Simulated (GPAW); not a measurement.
# W2C (P-3m1) in GPAW: relaxation of cell and atoms with PBE

Aim: the relaxation of cell and atoms of W2C with PBE.

Program: GPAW 26.7.0. These are calculated values, not measurements. Logs are shortened: lines on timing, memory, paths and dates and some standing lists are left out, and cuts for length are marked. The log counts tension as positive stress, the text compression.

## 1. The structure

Symmetry: P-3m1, No. 164, trigonal system. Conventional cell: a = 3.070 Å, b = 3.070 Å, c = 4.678 Å, α = 90.00°, β = 90.00°, γ = 120.00°. Around W (site symmetry 3m) lie 3 C at 2.13 Å. Around C (site symmetry -3m) lie 6 W at 2.13 Å.

The cell comes from a database or a generator and needn't be the stable form of this composition.

## 2. Relaxation of cell and atoms, PBE

run.py

```python
from ase.filters import FrechetCellFilter
from ase.io import read, write
from ase.optimize import BFGS
from gpaw import GPAW, PW

atoms = read('POSCAR')

calc = GPAW(mode=PW(800),
            xc='PBE',
            kpts={'size': (7, 7, 5), 'gamma': True},
            occupations={'name': 'fermi-dirac', 'width': 0.05},
            nbands=30,
            convergence={'density': 1e-05, 'forces': 0.0001},
            maxiter=150,
            txt='gpaw.txt')
atoms.calc = calc
opt = BFGS(FrechetCellFilter(atoms), trajectory='relax.traj', logfile='-')
done = opt.run(fmax=0.02, steps=60)
calc.write('gs.gpw')
write('result.traj', atoms)
print('Converged:', done)
print('Cell:', atoms.cell.cellpar().round(4))
print('Volume:', round(atoms.get_volume(), 4))
print(atoms.get_scaled_positions().round(5))
```

POSCAR

```
W2C
1.0
    3.0700456420      0.0000000000      0.0000000000
   -1.5350228210      2.6587375167      0.0000000000
    0.0000000000      0.0000000000      4.6784280000
W C
2 1
Direct
    0.6666666667      0.3333333333      0.2536690000
    0.3333333333      0.6666666667      0.7463310000
    0.0000000000      0.0000000000      0.0000000000
```

Potentials or basis: GPAW PAW data sets (gpaw-data 1.2.1), pw.

Launch:

```sh
> OMP_NUM_THREADS=1 python run.py
```

gpaw.txt:

```text
__  _  _
 | _ |_)|_||  |
 |__||  | ||/\| - 26.7.0

Input parameters:
  mode=PW(ecut=800.0),
  convergence={'density': 1e-05, 'forces': 0.0001},
  kpts=MonkhorstPack(size=(7, 7, 5), gamma=True),
  maxiter=150,
  nbands=30,
  occupations=Occupations(name='fermi-dirac', width=0.05),
  xc=XC(name='PBE')

Diagonalizing LCAO Hamiltonian
Converting LCAO to pw mode

         W

            W

       C

Atoms  # Å, Bohr magnetons
|   | symbol |         x |        y |        z |    initial magnetic moments |
|---|--------|-----------|----------|----------|-----------------------------|
| 0 |      W |  1.535023 | 0.886246 | 1.186772 | ( 0.0000,  0.0000,  0.0000) |
| 1 |      W | -0.000000 | 1.772492 | 3.491656 | ( 0.0000,  0.0000,  0.0000) |
| 2 |      C |  0.000000 | 0.000000 | 0.000000 | ( 0.0000,  0.0000,  0.0000) |

Unit cell  # Å
| periodic |         x |        y |        z |  lengths |     angles |
|----------|-----------|----------|----------|----------|------------|
|      yes |  3.070046 | 0.000000 | 0.000000 | 3.070046 |  90.000000 |
|      yes | -1.535023 | 2.658738 | 0.000000 | 3.070046 |  90.000000 |
|      yes |  0.000000 | 0.000000 | 4.678428 | 4.678428 | 120.000000 |

Number of symmetries: 12
Symmetry operations  # r_c * U_cc + t_c -> r_c
|    | kind |            matrix            |
|----|------|------------------------------|
|  0 |  σ   |  1, 1, 0,  0,-1, 0,  0, 0, 1 |
|  1 |  S6  |  1, 1, 0, -1, 0, 0,  0, 0,-1 |
|  2 |  E   |  1, 0, 0,  0, 1, 0,  0, 0, 1 |
|  3 |  C2  |  1, 0, 0, -1,-1, 0,  0, 0,-1 |
|  4 |  C2  |  0, 1, 0,  1, 0, 0,  0, 0,-1 |
|  5 |  C3  |  0, 1, 0, -1,-1, 0,  0, 0, 1 |
|  6 |  S6  |  0,-1, 0,  1, 1, 0,  0, 0,-1 |
|  7 |  σ   |  0,-1, 0, -1, 0, 0,  0, 0, 1 |
|  8 |  σ   | -1, 0, 0,  1, 1, 0,  0, 0, 1 |
|  9 |  i   | -1, 0, 0,  0,-1, 0,  0, 0,-1 |
| 10 |  C3  | -1,-1, 0,  1, 0, 0,  0, 0, 1 |
| 11 |  C2  | -1,-1, 0,  0, 1, 0,  0, 0,-1 |
[... 134 lines left out ...]
SCF iterations
|iter     | |      energy | eigst |  dens |force |
|---------|-|-------------|-------|-------|------|
|iter:   1| |  -34.118248 | +0.05 |       |      |
|iter:   2| |  -33.529093 | -2.46 | -1.05 |      |
|iter:   3| |  -32.248500 | -1.61 | -1.11 |      |
|iter:   4| |  -32.255790 | -2.95 | -1.73 |      |
|iter:   5| |  -32.264147c| -3.52 | -2.00 |      |
|iter:   6| |  -32.264961c| -4.31 | -2.42 |      |
|iter:   7| |  -32.264982c| -5.90 | -3.37 |      |
|iter:   8| |  -32.264982c| -7.46c| -4.06 |      |
|iter:   9| |  -32.264982c| -8.16c| -4.53 |      |
|iter:  10| |  -32.264982c| -9.38c| -5.59c|      |
|iter:  11| |  -32.264982c|-10.22c| -6.18c|-4.47c|

Converged in 11 steps
Energy contributions relative to reference atoms: (reference = -878570.971426)

Energy contributions:
  Kinetic:          17.509193
  Coulomb:         -21.125027
  Zero:              0.017069
  External:          0.000000
  Xc:              -28.658444
  Entropy:          -0.015546
  Spinorbit:         0.000000
  ----------------------------
  Free energy:     -32.272755
  Extrapolated:    -32.264982
[... 23 lines left out ...]
|         24 |        24.933 |     0.000 |
|         25 |        28.068 |     0.000 |
|        ... |               |           |
|         29 |        33.795 |     0.000 |

No gap
No difference between direct/indirect transitions

Stress tensor  # eV/Ang^3
|         x |         y |         z |
|-----------|-----------|-----------|
|  0.010389 | -0.000000 |  0.000000 |
| -0.000000 |  0.010389 | -0.000000 |
|  0.000000 | -0.000000 |  0.015013 |

Forces  # eV/Ang
|        x |        y |        z |
|----------|----------|----------|
| -0.00000 | -0.00000 |  0.12388 |  # W    0
|  0.00000 |  0.00000 | -0.12388 |  # W    1
|  0.00000 | -0.00000 |  0.00000 |  # C    2

Interpolating wave functions to new cell

         W

            W

       C

Atoms  # Å, Bohr magnetons
|   | symbol |         x |         y |         z |    initial magnetic moments |
|---|--------|-----------|-----------|-----------|-----------------------------|
| 0 |      W |  1.534056 |  0.885688 |  1.187461 | ( 0.0000,  0.0000,  0.0000) |
| 1 |      W | -0.000000 |  1.771376 |  3.486712 | ( 0.0000,  0.0000,  0.0000) |
| 2 |      C | -0.000000 | -0.000000 | -0.000000 | ( 0.0000,  0.0000,  0.0000) |

Unit cell  # Å
| periodic |         x |        y |        z |  lengths |     angles |
|----------|-----------|----------|----------|----------|------------|
|      yes |  3.068113 | 0.000000 | 0.000000 | 3.068113 |  90.000000 |
|      yes | -1.534056 | 2.657064 | 0.000000 | 3.068113 |  90.000000 |
|      yes |  0.000000 | 0.000000 | 4.674172 | 4.674172 | 120.000000 |

Number of symmetries: 12
Symmetry operations  # r_c * U_cc + t_c -> r_c
|    | kind |            matrix            |
|----|------|------------------------------|
|  0 |  σ   |  1, 1, 0,  0,-1, 0,  0, 0, 1 |
|  1 |  S6  |  1, 1, 0, -1, 0, 0,  0, 0,-1 |
|  2 |  E   |  1, 0, 0,  0, 1, 0,  0, 0, 1 |
|  3 |  C2  |  1, 0, 0, -1,-1, 0,  0, 0,-1 |
|  4 |  C2  |  0, 1, 0,  1, 0, 0,  0, 0,-1 |
|  5 |  C3  |  0, 1, 0, -1,-1, 0,  0, 0, 1 |
|  6 |  S6  |  0,-1, 0,  1, 1, 0,  0, 0,-1 |
|  7 |  σ   |  0,-1, 0, -1, 0, 0,  0, 0, 1 |
|  8 |  σ   | -1, 0, 0,  1, 1, 0,  0, 0, 1 |
|  9 |  i   | -1, 0, 0,  0,-1, 0,  0, 0,-1 |
| 10 |  C3  | -1,-1, 0,  1, 0, 0,  0, 0, 1 |
| 11 |  C2  | -1,-1, 0,  0, 1, 0,  0, 0,-1 |
[... 134 lines left out ...]
SCF iterations
|iter     | |      energy | eigst |  dens |force |
|---------|-|-------------|-------|-------|------|
|iter:   1| |  -32.271073 | -2.51 |       |      |
|iter:   2| |  -32.269536 | -5.34 | -2.48 |      |
|iter:   3| |  -32.266314c| -4.14 | -2.56 |      |
|iter:   4| |  -32.266294c| -5.79 | -3.34 |      |
|iter:   5| |  -32.266289c| -6.97 | -3.75 |      |
|iter:   6| |  -32.266292c| -7.47c| -4.03 |      |
|iter:   7| |  -32.266292c| -7.47c| -4.67 |      |
|iter:   8| |  -32.266292c| -8.55c| -5.55c|      |
|iter:   9| |  -32.266292c| -9.44c| -6.01c|-5.00c|

Converged in 9 steps
Energy contributions relative to reference atoms: (reference = -878570.971426)

Energy contributions:
  Kinetic:          18.146745
  Coulomb:         -21.667789
  Zero:              0.017292
  External:          0.000000
  Xc:              -28.754903
  Entropy:          -0.015274
  Spinorbit:         0.000000
  ----------------------------
  Free energy:     -32.273930
  Extrapolated:    -32.266292
[... 38 lines left out ...]
Forces  # eV/Ang
|        x |        y |        z |
|----------|----------|----------|
|  0.00000 | -0.00000 |  0.09293 |  # W    0
| -0.00000 |  0.00000 | -0.09293 |  # W    1
| -0.00000 |  0.00000 |  0.00000 |  # C    2

Interpolating wave functions to new cell

         W

            W

       C

Atoms  # Å, Bohr magnetons
|   | symbol |         x |         y |        z |    initial magnetic moments |
|---|--------|-----------|-----------|----------|-----------------------------|
| 0 |      W |  1.531745 |  0.884353 | 1.189449 | ( 0.0000,  0.0000,  0.0000) |
| 1 |      W | -0.000000 |  1.768706 | 3.474578 | ( 0.0000,  0.0000,  0.0000) |
| 2 |      C |  0.000000 | -0.000000 | 0.000000 | ( 0.0000,  0.0000,  0.0000) |

Unit cell  # Å
| periodic |         x |         y |         z |  lengths |     angles |
|----------|-----------|-----------|-----------|----------|------------|
|      yes |  3.063489 | -0.000000 |  0.000000 | 3.063489 |  90.000000 |
|      yes | -1.531745 |  2.653059 | -0.000000 | 3.063489 |  90.000000 |
|      yes | -0.000000 | -0.000000 |  4.664027 | 4.664027 | 120.000000 |

Number of symmetries: 12
Symmetry operations  # r_c * U_cc + t_c -> r_c
|    | kind |            matrix            |
|----|------|------------------------------|
|  0 |  σ   |  1, 1, 0,  0,-1, 0,  0, 0, 1 |
|  1 |  S6  |  1, 1, 0, -1, 0, 0,  0, 0,-1 |
|  2 |  E   |  1, 0, 0,  0, 1, 0,  0, 0, 1 |
|  3 |  C2  |  1, 0, 0, -1,-1, 0,  0, 0,-1 |
|  4 |  C2  |  0, 1, 0,  1, 0, 0,  0, 0,-1 |
|  5 |  C3  |  0, 1, 0, -1,-1, 0,  0, 0, 1 |
|  6 |  S6  |  0,-1, 0,  1, 1, 0,  0, 0,-1 |
|  7 |  σ   |  0,-1, 0, -1, 0, 0,  0, 0, 1 |
|  8 |  σ   | -1, 0, 0,  1, 1, 0,  0, 0, 1 |
|  9 |  i   | -1, 0, 0,  0,-1, 0,  0, 0,-1 |
| 10 |  C3  | -1,-1, 0,  1, 0, 0,  0, 0, 1 |
| 11 |  C2  | -1,-1, 0,  0, 1, 0,  0, 0,-1 |
[... 134 lines left out ...]
SCF iterations
|iter     | |      energy | eigst |  dens |force |
|---------|-|-------------|-------|-------|------|
|iter:   1| |  -32.298034 | -1.72 |       |      |
|iter:   2| |  -32.288129 | -4.52 | -2.07 |      |
|iter:   3| |  -32.267865 | -3.33 | -2.15 |      |
|iter:   4| |  -32.267675 | -4.97 | -2.92 |      |
|iter:   5| |  -32.267664c| -6.16 | -3.34 |      |
|iter:   6| |  -32.267682c| -6.68 | -3.63 |      |
|iter:   7| |  -32.267682c| -7.97c| -4.29 |      |
|iter:   8| |  -32.267682c| -8.51c| -5.11c|      |
|iter:   9| |  -32.267682c| -9.13c| -5.63c|-4.90c|

Converged in 9 steps
Energy contributions relative to reference atoms: (reference = -878570.971426)

Energy contributions:
  Kinetic:          19.660552
  Coulomb:         -22.956147
  Zero:              0.017800
  External:          0.000000
  Xc:              -28.982547
  Entropy:          -0.014681
  Spinorbit:         0.000000
  ----------------------------
  Free energy:     -32.275023
  Extrapolated:    -32.267682
[... 23 lines left out ...]
|         24 |        25.240 |     0.000 |
|         25 |        28.201 |     0.000 |
|        ... |               |           |
|         29 |        34.003 |     0.000 |

No gap
No difference between direct/indirect transitions

Stress tensor  # eV/Ang^3
|         x |         y |         z |
|-----------|-----------|-----------|
| -0.000153 |  0.000000 |  0.000000 |
|  0.000000 | -0.000153 |  0.000000 |
|  0.000000 |  0.000000 | -0.001120 |

Forces  # eV/Ang
|        x |        y |        z |
|----------|----------|----------|
|  0.00000 |  0.00000 |  0.00788 |  # W    0
|  0.00000 |  0.00000 | -0.00788 |  # W    1
| -0.00000 | -0.00000 |  0.00000 |  # C    2

# Writing to gs.gpw (mode='')
```

Run time: 87 s. Hardware: 1 thread of Arm Neoverse V2, shared host; peak memory 0.26 GiB.

What came out:

```yaml
Free_energy: -32.2750 eV
Relaxed_volume: 12.64 Å³/atom
Relaxed_cell: a = 3.063 Å, b = 3.063 Å, c = 4.664 Å, α = 90.00°, β = 90.00°, γ = 120.00°
Space_group_after_relaxing_to_0.05_Å: P-3m1 (No. 164)
Energy_gained_by_relaxing: 0.9 meV/atom
Ionic_steps: 3
Pressure_after_relaxing: 0.1 GPa
Largest_force_after_relaxing: 0.008 eV/Å
Band_gap_on_the_k_mesh: none (metal or under the smearing width)
```

Forces on the atoms (eV/Å):
```
W    0.000  0.000  0.008
W    0.000  0.000 -0.008
C    0.000  0.000  0.000
```

The path:
| step | energy change (eV) | largest force (eV/Å) | pressure (GPa) | volume (Å³) |
| --- | --- | --- | --- | --- |
| 1 | 0.0000 | 0.1239 | -1.91 | 38.19 |
| 2 | -0.0013 | 0.0929 | -1.33 | 38.10 |
| 3 | -0.0027 | 0.0079 | 0.08 | 37.91 |

Final structure:
```cif
data_structure
_symmetry_space_group_name_H-M 'P 1'
_symmetry_Int_Tables_number 1
_cell_length_a 3.0635
_cell_length_b 3.0635
_cell_length_c 4.6640
_cell_angle_alpha 90.000
_cell_angle_beta 90.000
_cell_angle_gamma 120.000
_cell_volume 37.91
loop_
_atom_site_label
_atom_site_type_symbol
_atom_site_fract_x
_atom_site_fract_y
_atom_site_fract_z
_atom_site_occupancy
W1 W 0.66667 0.33333 0.25503 1
W2 W 0.33333 0.66667 0.74497 1
C1 C 0.00000 0.00000 0.00000 1
```

Caveat: the real-space grid changes only in steps as the cell moves.
